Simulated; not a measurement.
# TiS2 (P-3m1): a series of runs

The runs below take TiS2 through ladder of functionals, band structure, with r2SCAN, RPBE+U.

All numbers are computed with an electronic-structure code; they aren't measurements. Logs are shortened: lines on timing, memory, paths and dates and some standing lists are left out, and cuts for length are marked.

## 1. The crystal as given

Symmetry: P-3m1, No. 164, trigonal system. Conventional cell: a = 3.412 Å, b = 3.412 Å, c = 5.695 Å, α = 90.00°, β = 90.00°, γ = 120.00°. Ti (site symmetry -3m) is surrounded by 6 S at 2.43 Å. S (site symmetry 3m) has 3 Ti at 2.43 Å as nearest neighbours.

## 2. Ladder of functionals, r2SCAN

Input file input.yaml:

```yaml
crystal:
  lattice:
    - [3.412, 0.0, 0.0]
    - [-1.706, 2.9548786777, 0.0]
    - [0.0, 0.0, 5.695]
  atoms:
    - { symbol: Ti, position: [0.0, 0.0, 0.0] }
    - { symbol: S, position: [0.6666666667, 0.3333333333, 0.75] }
    - { symbol: S, position: [0.3333333333, 0.6666666667, 0.25] }
hamiltonian:
  xc: r2scan
  pseudopotentials: { kind: nc, accuracy: standard }
kpoints:
  mp_grid: { grid: [9, 9, 5] }
scf:
  occupations: { method: methfessel_paxton, width: 0.1 }
output:
  forces: true
  stress: true
  eigenvalues: true
  xc_energy_on_converged_density: [lda, pbe, pbesol, rpbe, revpbe, blyp]
accuracy: medium
```

Potentials or basis: PseudoDojo standard (PBE files).

The run is started by

```bash
> dft run input.yaml --threads 2 --pin off --max-ram 5120MiB --backend cpu --events-out ev --progress --plain --runs-dir out
```

Log:

```text
Warning: hamiltonian.xc reads the kinetic-energy density τ on the library's norm-conserving files, and those of Ti, S were made for PBE. This build holds files of Ti, S that were made for r²SCAN, which a deck under this functional can read where it names no table (hamiltonian.pseudopotentials.accuracy or source), types no xc_functional and has no exact exchange, max_exx_coeff or level of output.embedding that keeps them out. To compare such runs, type hamiltonian.pseudopotentials: {kind: paw, frozen_core: stored} on both or, where PAW refuses one, {kind: nc, accuracy: standard}
Warning: RAYON_NUM_THREADS=2 ignored (pool sized by the plan → 2); use --threads N
Engine: dft, aarch64-unknown-linux-gnu
Pseudopotentials: kind: nc
Pseudopotential: Ti, nc, valence charge 12, recommended cutoff 1142.878222 eV (normal), Ti.nc.paw (PseudoDojo's, or run here from an input of PseudoDojo's; its table is named by hamiltonian.pseudopotentials.accuracy)
Pseudopotential: S, nc, valence charge 6, recommended cutoff 770 eV (normal), S.nc.paw (PseudoDojo's, or run here from an input of PseudoDojo's; its table is named by hamiltonian.pseudopotentials.accuracy)
Functional definition: r2SCAN
  parameter k0 = 0.174
  parameter k1 = 0.065
  parameter a1 = 4.9479
  exchange = r2scan_x(k0 = k0, k1 = k1, a1 = a1)
  correlation = r2scan_c
Crystal: 3 atoms, lattice volume = 57.417 Å³
Basis set: ecut = 1142.878222 eV, 5071 PW (Γ), exchange–correlation on 160×160×256 points (64 copies of the dense FFT grid, shifted against one another)
Bands: 16, of which v1, the nominal top of the filled ones, is band 12 counted from 1 (11 counted from 0)
Symmetry: 12 space group operations
Space group: P-3m1 (ITA 164), of the structure as read, at distance tolerance 3.9e-5 Å
k-points: 50 of 405
Non-local potential: Ti, projectors of the file, l = 0: 2, l = 1: 2, l = 2: 2
Non-local potential: S, projectors of the file, l = 0: 2, l = 1: 2, l = 2: 2
Initial density: superposition of atomic densities (chi_scale 0.1, normalization cell, long waves kept (reshape's long-wave potential 0.06 eV rms))
Initial wavefunctions: pseudopotential atomic-orbital guess
Functional: x = r2scan, c = r2scan; τ floored in thin density (d = 2e-4 eV/Å³)
Listed functional: x = slater, c = lda
Listed functional: x = pbe(κ = 0.804, μ = 0.2195149727645171), c = pbe(β = 0.06672455060314922)
Listed functional: x = pbesol(κ = 0.804, μ = 0.12345679012345678), c = pbesol(β = 0.046)
Listed functional: x = rpbe, c = pbe(β = 0.06672455060314922)
Listed functional: x = revpbe(κ = 1.245, μ = 0.2195149727645171), c = pbe(β = 0.06672455060314922)
Listed functional: x = b88, c = lyp
SCF iter   1: F=—  HF=-2230.937921 eV  |F-HF|=—  |Δ(HF+E_count)|=         —  Δρ=5.22e-2  dr2=4.45e0  dr2_τ=2.24e-1  ethr=3.10e-3  ⟨swp⟩=6.1  Hψ=4888  notcnv=0
preconditioner: auto → Kerker (q_TF=auto, 2.359 Å⁻¹)  [metal: Δε(μ)=0.010 eV  Ē_g=7.231 eV  σ=0.100 eV  W_gap=0.08  n_scr=10 (ndim 8)  ℏωp=19.6 eV  f_vac=0.000  D(μ)=0.82/eV (n_scr^D=2)]
SCF iter   2: F=—  HF=-2230.480688 eV  |F-HF|=—  |Δ(HF+E_count)|=   4.57e-1  S|Δr|=    0.00e0  Δρ=3.33e-2  dr2=1.26e0  dr2_τ=6.53e-1  ethr=3.10e-3  ⟨swp⟩=2.9  Hψ=1511  notcnv=0
preconditioner: auto → none  [insulator: Δε(μ)=0.367 eV  Ē_g=7.619 eV  σ=0.100 eV  W_gap=1.03  n_scr=10 (ndim 8)  ℏωp=19.6 eV  f_vac=0.000  D(μ)=-0.03/eV (n_scr^D=0)  ε∞_Penn≈7.6]
SCF iter   3: F=—  HF=-2230.439707 eV  |F-HF|=—  |Δ(HF+E_count)|=   4.10e-2  S|Δr|=    0.00e0  Δρ=4.49e-2  dr2=2.20e0  dr2_τ=2.32e0  ethr=3.10e-3  ⟨swp⟩=4.0  Hψ=2077  notcnv=0
SCF iter   4: F=—  HF=-2230.219774 eV  |F-HF|=—  |Δ(HF+E_count)|=   2.20e-1  S|Δr|=    0.00e0  Δρ=8.69e-3  dr2=4.27e-2  dr2_τ=4.17e-2  ethr=3.10e-3  ⟨swp⟩=3.1  Hψ=1348  notcnv=0  defer=1
SCF iter   5: F=—  HF=-2230.217257 eV  |F-HF|=—  |Δ(HF+E_count)|=   2.52e-3  S|Δr|=    0.00e0  Δρ=1.77e-3  dr2=1.00e-3  dr2_τ=1.53e-3  ethr=1.78e-4  ⟨swp⟩=2.0  Hψ=1888  notcnv=0
SCF iter   6: F=—  HF=-2230.217269 eV  |F-HF|=—  |Δ(HF+E_count)|=   1.21e-5  S|Δr|=    0.00e0  Δρ=8.96e-4  dr2=3.60e-4  dr2_τ=1.97e-4  ethr=4.18e-6  ⟨swp⟩=2.5  Hψ=1187  notcnv=0
SCF iter   7: F=—  HF=-2230.217257 eV  |F-HF|=—  |Δ(HF+E_count)|=   1.26e-5  S|Δr|=    0.00e0  Δρ=1.07e-4  dr2=4.92e-6  dr2_τ=8.54e-7  ethr=1.50e-6  ⟨swp⟩=2.9  Hψ=1357  notcnv=0
SCF iter   8: F=—  HF=-2230.217342 eV  |F-HF|=—  |Δ(HF+E_count)|=   8.54e-5  S|Δr|=    0.00e0  Δρ=1.91e-5  dr2=1.34e-7  dr2_τ=1.41e-7  ethr=2.05e-8  ⟨swp⟩=2.0  Hψ=1402  notcnv=0
SCF iter   9: F=-2230.217342 eV  HF=-2230.217342 eV  |F-HF|=1.89e-9  |Δ(HF+E_count)|=   4.57e-8  S|Δr|=    0.00e0  Δρ=3.13e-6  dr2=4.27e-9  dr2_τ=5.08e-9  ethr=4.17e-10  ⟨swp⟩=7.0  Hψ=4083  notcnv=0
SCF 1 converged in 9 iterations: F = -2230.217342 eV  dr2 = 4.27e-9
SCF converged after 9 iterations
Stability not checked: this state was not tested for a lower state beside it, because cold or Methfessel-Paxton smearing, or corrected tetrahedra, fill the levels in a way that the test cannot read (fill_not_monotonic; see scf.lower_state_search)
Free energy (F): -2230.217342 eV
Harris-Foulkes:  -2230.217342 eV  (|F-HF|=1.89e-9)
Internal energy: -2230.217792 eV  (E = F + TS)
E sigma→0 (E₀):  -2230.217455 eV
Entropy (-TS):   0.000449 eV (0.150 meV/atom)
Fermi energy:    7.786349 eV
Step filling:    the computed levels leave a gap of 0.1803 eV = 1.8 smearing widths at the electron count; against every level under it full and every level over it empty, smearing changes F+E_penalty+E_count by +0.157 meV and its σ→0 estimate by +0.045 meV
--- Per-component energies (eV) ---
  E_band       = -239.650360
  E_kinetic    = 835.840996
  E_local      = -1995.723715  (includes V_loc(G=0)·N_el)
  E_nonlocal   = 107.895596
  E_hartree    = 631.480296
  E_xc         = -420.609498
  E_vxc        = -481.446856  (∫ρ·V_xc dr)
  E_vtau       = 30.821154  (kinetic-family band-sum trace: ∫τ·v_τ [+ j·A + Jᵃ·Aᵃ] dr)
  E_ewald      = -1389.101467
  E_smearing   = 0.000449  (= −TS)
  E_closure    = 0.000000  (closes the sum)
  Σ components = -2230.217342   (vs F -2230.217342, Δ=0.00e0)
--- Forces (eV/Å), atoms counted from 1 ---
  atom   1  Ti    -0.00000000    -0.00000000     0.00000000
  atom   2  S     -0.00000000    -0.00000000     0.38061795
  atom   3  S      0.00000000     0.00000000    -0.38061795
  max |Σ_I F_I| component: 3.70e-17 eV/Å
--- Stress (GPa, compression-positive) ---
       -0.196216      -0.000000       0.000000
        0.000000      -0.196216       0.000000
        0.000000      -0.000000      -1.019155
  P = ⅓ Tr σ = -0.4705 GPa (-4.705 kbar)
--- E_xc of listed functionals on the converged density (eV per cell; not total energies) ---
  on the closing iteration's output density plus the core of the run's pseudopotentials (for a meta-GGA, its output tau too, plus the cores' where a run under it adds that), as the run's own E_xc is; on PAW an entry holds the one-centre parts besides; self-consistent for r2scan alone
  E_xc = -403.373669  lda
  E_xc = -408.123735  pbe
  E_xc = -404.034028  pbesol
  E_xc = -409.164192  rpbe
  E_xc = -408.870540  revpbe
  E_xc = -403.624438  blyp
--- Band table (eV; the first three rows and the last of 50) ---
  k-point 0: bands = ["-53.2345", "-28.0392", "-27.9958", "-27.9958", "-6.7859", "-5.0414", "2.1536", "4.7497", "4.7497", "7.6123", "7.6968", "7.6968", "8.3914", "8.3914", "8.8500", "11.3862"]
  k-point 1: bands = ["-53.2345", "-28.0392", "-27.9958", "-27.9958", "-6.6885", "-5.2160", "2.5408", "4.7654", "4.7654", "6.7890", "7.6335", "7.6335", "8.3858", "8.3858", "9.1769", "11.4905"]
  k-point 2: bands = ["-53.2345", "-28.0393", "-27.9958", "-27.9958", "-6.4682", "-5.5534", "3.4564", "4.7917", "4.7917", "5.4769", "7.5354", "7.5354", "8.3756", "8.3756", "9.4128", "11.6608"]
  k-point 49: bands = ["-53.2220", "-28.0821", "-28.0821", "-28.0106", "-4.8471", "-4.8471", "3.1581", "3.1581", "3.5943", "4.6012", "5.3272", "5.3272", "9.1179", "9.4437", "9.4437", "11.5091"]
```

Run time: 8.9 s. Hardware: 2 threads of Arm Neoverse V2, shared host; peak memory 0.73 GiB.

What came out:

* Free energy: -2230.2173 eV
* Pressure: -0.5 GPa
* Largest force: 0.381 eV/Å
* Band gap on the k mesh: 0.18 eV, indirect (least direct gap 0.69 eV)

Forces on the atoms (eV/Å):
```
Ti   0.000  0.000  0.000
S    0.000  0.000  0.381
S    0.000  0.000 -0.381
```

Caveat: the meta-GGA runs on potentials made for a GGA; odd divisions of the mesh miss points on the zone boundary, where band edges often lie, so the gap on the mesh can be too wide; the potentials were made for another functional, which shifts forces and pressure. r2SCAN opens gaps a little over a GGA but as a rule still falls short of measured ones.

## 3. Band structure, RPBE+U (cell strained at random at fixed volume)

Input file input.yaml:

```yaml
crystal:
  lattice:
    - [3.427549, 0.024129, 0.011625]
    - [-1.692878, 2.933958, -0.01686]
    - [0.019404, -0.021293, 5.686639]
  atoms:
    - { symbol: Ti, position: [0.0, 0.0, 0.0] }
    - { symbol: S, position: [0.6666666667, 0.3333333333, 0.75] }
    - { symbol: S, position: [0.3333333333, 0.6666666667, 0.25] }
hamiltonian:
  xc: rpbe
  pseudopotentials: { kind: paw }
  hubbard:
    sites: [{ species: Ti, l: d, u_eff: 4.0 }]
    projectors: all-electron-atomic
kpoints:
  mp_grid: { grid: [7, 7, 4] }
  band_path:
    path:
      - [[0.5, 0.0, 0.0], [0.0, 0.0, 0.0], [0.0, 0.0, 0.5]]
      - [[0.5, 0.0, 0.5], [0.0, 0.0, 0.0], [0.0, -0.5, 0.0]]
      - [[0.5, -0.5, 0.0], [0.0, 0.0, 0.0], [0.0, -0.5, 0.5]]
      - [[0.5, -0.5, 0.5], [0.0, 0.0, 0.0]]
    npoints: 14
scf:
  occupations: { method: methfessel_paxton, width: 0.1 }
  n_extra_bands: 7
output:
  forces: true
  stress: true
  eigenvalues: true
  fatbands: false
```

Potentials or basis: built-in PAW.

The run is started by

```bash
> dft run input.yaml --threads 2 --pin off --max-ram 5120MiB --backend cpu --events-out ev --progress --plain --runs-dir out
```

It took 5.3 s on 2 threads of Arm Neoverse V2, shared host; peak memory 0.44 GiB.

The run converged. Its results:

```
Free energy             : -4314.5995 eV
Pressure                : 8.3 GPa
Largest force           : 0.224 eV/Å
Band gap on the k mesh  : 0.56 eV, indirect (least direct gap 0.89 eV)
Band gap along the path : 0.52 eV, indirect (least direct gap 0.89 eV)
```

Forces in eV/Å, atoms in the order of the input:
```
Ti   0.000  0.000  0.000
S    0.022 -0.104 -0.197
S   -0.022  0.104  0.197
```

Stress tensor (GPa, compression positive):
```
 8.40 -0.71 -0.18
-0.71  9.85  0.89
-0.18  0.89  6.71
```

Levels at the corners of the path, in eV from the valence-band top:
```
point  band 10  band 11  band 12  band 13  band 14  band 15
    X    -2.88    -2.78    -1.62     0.69     1.85     2.30
    Γ    -0.12    -0.10     0.00     0.89     0.99     1.46
    Y    -2.48    -0.28    -0.17     0.89     0.99     1.92
    L    -2.94    -1.38    -1.30     0.52     1.80     2.26
    Γ    -0.12    -0.10     0.00     0.89     0.99     1.46
    Z    -2.88    -2.72    -1.77     0.71     1.83     2.32
    N    -2.88    -2.69    -1.78     0.71     1.85     2.33
    Γ    -0.12    -0.10     0.00     0.89     0.99     1.46
    M    -2.95    -1.46    -1.39     0.58     1.77     2.27
    R    -2.99    -1.46    -1.31     0.58     1.80     2.28
    Γ    -0.12    -0.10     0.00     0.89     0.99     1.46
```

Eigenvalues of the final occupation matrices:
```tsv
site	spin	trace	eigenvalues
site 1	1	1.87	0.20 0.22 0.23 0.60 0.61
```

Caveat: the PAW data sets come from PBE, with cores solved anew for the run's functional, which leaves a small shift of forces and pressure.
